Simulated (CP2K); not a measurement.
# CHF3 (trifluoromethane) at PBE/TZV2P-MOLOPT-PBE-GTH (core potential)

What is the energy change on altering one bond length of CHF3 (trifluoromethane) at PBE/TZV2P-MOLOPT-PBE-GTH (core potential)? 

Program for the calculation: CP2K 2026.2.

1 further run of the same task is left out (it didn't finish).

**The experiment to reproduce.**

NIST CCCBDB quotes, for the gas: dipole moment 1.65 D.

The runs below are set against these values where they give the same quantity.

### 1 Starting point

CHF3 has 5 atoms, charge 0, and is taken as a singlet. SMILES: `FC(F)F`. The shape is that of a PBE0-D4/def2-TZVP optimisation.

Bond lengths: F1–C2 1.331 Å, C2–F3 1.331 Å, C2–F4 1.331 Å, C2–H5 1.093 Å. Angles: F1–C2–F3 108.5°, F1–C2–F4 108.5°, F3–C2–F4 108.5°, F1–C2–H5 110.4°, F3–C2–H5 110.4°, F4–C2–H5 110.4°.

### 2 The energy at PBE/TZV2P-MOLOPT-PBE-GTH (core potential)

The input, molecule.xyz:

```xyz
5

F     -0.668650    -0.329700     1.079190
C      0.019500     0.056360     0.006820
F      1.047350    -0.773770    -0.157470
F     -0.772570    -0.035090    -1.059420
H      0.374370     1.082210     0.130870
```

The input, molecule.inp:

```
&GLOBAL
    PROJECT_NAME molecule
    RUN_TYPE ENERGY
    PRINT_LEVEL MEDIUM
&END GLOBAL
&FORCE_EVAL
    METHOD QS
    &DFT
        BASIS_SET_FILE_NAME BASIS_MOLOPT_UZH
        POTENTIAL_FILE_NAME POTENTIAL_UZH
        CHARGE 0
        MULTIPLICITY 1
        &QS
            METHOD GPW
            EPS_DEFAULT 1.0E-10
        &END QS
        &MGRID
            CUTOFF 400
            REL_CUTOFF 50
            NGRIDS 4
        &END MGRID
        # cluster boundary conditions
        &POISSON
            PERIODIC NONE
            POISSON_SOLVER WAVELET
        &END POISSON
        # self-consistent field
        &SCF
            SCF_GUESS ATOMIC
            EPS_SCF 1.0E-06
            MAX_SCF 80
            ADDED_MOS 10
            &DIAGONALIZATION
                ALGORITHM STANDARD
            &END DIAGONALIZATION
            &MIXING
                METHOD DIRECT_P_MIXING
                ALPHA 0.4
            &END MIXING
        &END SCF
        # exchange and correlation
        &XC
            &XC_FUNCTIONAL PBE
            &END XC_FUNCTIONAL
        &END XC
        &PRINT
            &MOMENTS
                PERIODIC F
                REFERENCE COM
                MAX_MOMENT 1
            &END MOMENTS
            &MO ON
                ENERGIES T
                OCCUPATION_NUMBERS T
                NDIGITS 6
                &EACH
                    QS_SCF 0
                &END EACH
                ADD_LAST NUMERIC
            &END MO
            &HIRSHFELD OFF
            &END HIRSHFELD
        &END PRINT
    &END DFT
    # structure
    &SUBSYS
        # box in angstrom
        &CELL
            ABC [angstrom] 12.1 12.1 12.1
            PERIODIC NONE
        &END CELL
        &TOPOLOGY
            COORD_FILE_NAME molecule.xyz
            COORD_FILE_FORMAT XYZ
            &CENTER_COORDINATES
            &END CENTER_COORDINATES
        &END TOPOLOGY
        &KIND F
            BASIS_SET TZV2P-MOLOPT-PBE-GTH-q7
            POTENTIAL GTH-PBE-q7
        &END KIND
        &KIND C
            BASIS_SET TZV2P-MOLOPT-PBE-GTH-q4
            POTENTIAL GTH-PBE-q4
        &END KIND
        &KIND H
            BASIS_SET TZV2P-MOLOPT-PBE-GTH-q1
            POTENTIAL GTH-PBE-q1
        &END KIND
    &END SUBSYS
&END FORCE_EVAL
```

On the command line:

```console
$ OMP_NUM_THREADS=1 cp2k.psmp -i molecule.inp > molecule.out 2>&1
```

Log:

```text
CP2K| version string:                                       CP2K version 2026.2
[...]
 GLOBAL| Method name                                                        CP2K
[...]
 GLOBAL| Run type                                                         ENERGY
[...]
 DFT| Spin restricted Kohn-Sham (RKS) calculation                            RKS
 DFT| Multiplicity                                                             1
[...]
 DFT| Charge                                                                   0
[...]
 FUNCTIONAL| PBE:
 QS| Method:                                                                 GPW
[...]
 QS| Density cutoff [a.u.]:                                                200.0
[...]
 QS| Relative density cutoff [a.u.]:                                        25.0
[...]
                             - Atoms:                                          5
[...]
                             - Spherical basis functions:                    130
[...]
 Number of electrons:                                                         26
[...]
     1 P_Mix/Diag. 0.40E+00    2.8     0.73547447       -79.1011877891 -7.91E+01
[...]
    12 DIIS/Diag.  0.35E-06    2.2     0.00000031       -79.0189844115 -1.27E-11
  *** SCF run converged in    12 steps ***
[...]
  Overlap energy of the core charge distribution:               0.00000031180549
  Self energy of the core charge distribution:               -207.79785743721402
  Core Hamiltonian energy:                                     59.12659248022686
  Hartree energy:                                              85.75438449628211
  Exchange-correlation energy:                                -16.10210426256920
  Total energy:                                               -79.01898441146876
[...]
                     Mulliken Population Analysis
 #  Atom  Element  Kind  Atomic population                           Net charge
       1     F        1          7.244883                             -0.244883
       2     C        2          3.308033                              0.691967
       3     F        1          7.245360                             -0.245360
       4     F        1          7.245344                             -0.245344
       5     H        3          0.956380                              0.043620
 # Total charge                             26.000000                 -0.000000
[...]
  Dipole moment [Debye]
    X=  0.4783662E+00 Y=  0.1382411E+01 Z=  0.1660296E+00  Total=      1.4722299
 ENERGY| Total FORCE_EVAL ( QS ) energy [hartree]            -79.018984411468765
[...]
```

It took 29 s on 1 thread of Arm Neoverse V2, shared host; peak memory 1.2 GiB.

### 3 The distorted shape at the same level

The input, run.inp:

```
&GLOBAL
 PROJECT run
 RUN_TYPE ENERGY
 PRINT_LEVEL MEDIUM
&END GLOBAL
&FORCE_EVAL
 METHOD QUICKSTEP
 &DFT
  BASIS_SET_FILE_NAME BASIS_MOLOPT_UZH
  POTENTIAL_FILE_NAME POTENTIAL_UZH
  ! Quickstep
  &QS
   METHOD GPW
   EPS_DEFAULT 1.0E-10
  &END QS
  ! real-space grids
  &MGRID
   CUTOFF 400
   REL_CUTOFF 50
   NGRIDS 4
  &END MGRID
  &POISSON
   PERIODIC NONE
   POISSON_SOLVER WAVELET
  &END POISSON
  ! SCF settings
  &SCF
   SCF_GUESS ATOMIC
   EPS_SCF 1.0E-06
   MAX_SCF 30
   &OT
    MINIMIZER DIIS
    PRECONDITIONER FULL_ALL
   &END OT
   &OUTER_SCF
    EPS_SCF 1.0E-06
    MAX_SCF 5
   &END OUTER_SCF
  &END SCF
  &XC
   &XC_FUNCTIONAL PBE
   &END XC_FUNCTIONAL
  &END XC
  ! extra output
  &PRINT
   &MOMENTS
    PERIODIC F
    REFERENCE COM
    MAX_MOMENT 1
   &END MOMENTS
   &MO_CUBES
    NLUMO 3
    NHOMO -1
    WRITE_CUBE F
   &END MO_CUBES
   &HIRSHFELD OFF
   &END HIRSHFELD
  &END PRINT
 &END DFT
 &SUBSYS
  ! box in angstrom
  &CELL
   ABC 13.1 13.1 13.1
   PERIODIC NONE
  &END CELL
  &COORD
   SCALED T
   F    0.43847023   0.41607527   0.58162634
   C    0.49100076   0.44554550   0.49976603
   F    0.56946260   0.38217679   0.48722481
   F    0.43053740   0.43856458   0.41837366
   H    0.55059641   0.61782321   0.52059855
  &END COORD
  &KIND F
   BASIS_SET TZV2P-MOLOPT-PBE-GTH-q7
   POTENTIAL GTH-PBE-q7
  &END KIND
  &KIND C
   BASIS_SET TZV2P-MOLOPT-PBE-GTH-q4
   POTENTIAL GTH-PBE-q4
  &END KIND
  &KIND H
   BASIS_SET TZV2P-MOLOPT-PBE-GTH-q1
   POTENTIAL GTH-PBE-q1
  &END KIND
 &END SUBSYS
&END FORCE_EVAL
```

On the command line:

```console
$ OMP_NUM_THREADS=1 cp2k.psmp -i run.inp > run.out 2>&1
```

Log:

```text
CP2K| version string:                                       CP2K version 2026.2
[...]
 GLOBAL| Method name                                                        CP2K
[...]
 GLOBAL| Run type                                                         ENERGY
[...]
 DFT| Spin restricted Kohn-Sham (RKS) calculation                            RKS
 DFT| Multiplicity                                                             1
[...]
 DFT| Charge                                                                   0
[...]
 FUNCTIONAL| PBE:
 QS| Method:                                                                 GPW
[...]
 QS| Density cutoff [a.u.]:                                                200.0
[...]
 QS| Relative density cutoff [a.u.]:                                        25.0
[...]
                             - Atoms:                                          5
[...]
                             - Spherical basis functions:                    130
[...]
 Number of electrons:                                                         26
[...]
     1 OT DIIS     0.15E+00    3.3     0.17521533       -76.6142642806 -7.66E+01
[...]
    29 OT DIIS     0.15E+00    2.6     0.00000089       -78.8574335191 -2.85E-11
  *** SCF run converged in    29 steps ***
[...]
  Overlap energy of the core charge distribution:               0.00000001166674
  Self energy of the core charge distribution:               -207.79785743721402
  Core Hamiltonian energy:                                     58.62991356212016
  Hartree energy:                                              86.18681214425996
  Exchange-correlation energy:                                -15.87630179990973
  Total energy:                                               -78.85743351907689
[...]
                     Mulliken Population Analysis
 #  Atom  Element  Kind  Atomic population                           Net charge
       1     F        1          7.215783                             -0.215783
       2     C        2          3.333750                              0.666250
       3     F        1          7.216500                             -0.216500
       4     F        1          7.215765                             -0.215765
       5     H        3          1.018203                             -0.018203
 # Total charge                             26.000000                  0.000000
[...]
  Dipole moment [Debye]
    X=  0.1449972E-01 Y=  0.4085172E-01 Z=  0.4643503E-02  Total=      0.0435966
[...]
 WARNING : did not converge in ot_eigensolver
 number of iterations          299  exceeded maximum
 current gradient / target gradient   1.5571581742402686E-004  /    1.0000000000000001E-005
[...]
 HOMO - LUMO gap [eV] :    2.246752
 ENERGY| Total FORCE_EVAL ( QS ) energy [hartree]            -78.857433519076892
[...]
```

It took 82 s on 1 thread of Arm Neoverse V2, shared host; peak memory 1.4 GiB.

### 4 What came out

At PBE/TZV2P-MOLOPT-PBE-GTH (core potential):

```
                                                         quantity         value
                                        first shape: total energy  -79.01898 Eh
                                       first shape: dipole moment        1.47 D
                                         first shape: HOMO energy      -9.47 eV
                                         first shape: LUMO energy       1.72 eV
                                       first shape: HOMO–LUMO gap      11.19 eV
                                    distorted shape: total energy  -78.85743 Eh
                                   distorted shape: dipole moment        0.04 D
                                     distorted shape: HOMO energy      -7.06 eV
                                     distorted shape: LUMO energy      -4.82 eV
                                   distorted shape: HOMO–LUMO gap       2.25 eV
energy change with the C2–H5 bond stretched from 1.093 to 2.404 Å      4.396 eV
```

**Reading.** One bond (distorted shape) is far stretched, which a spin-restricted single reference describes badly; a broken-symmetry solution may lie lower. With the C2–H5 bond stretched from 1.093 to 2.404 Å the energy rises by 4.40 eV (424 kJ/mol). The first shape isn't relaxed at this level, so the change isn't measured from a minimum. A restricted reference can't describe the breaking bond well at this length. Experiment gives 1.65 D for the dipole moment (NIST CCCBDB), so the computed value is 0.18 D (11 %) too low.
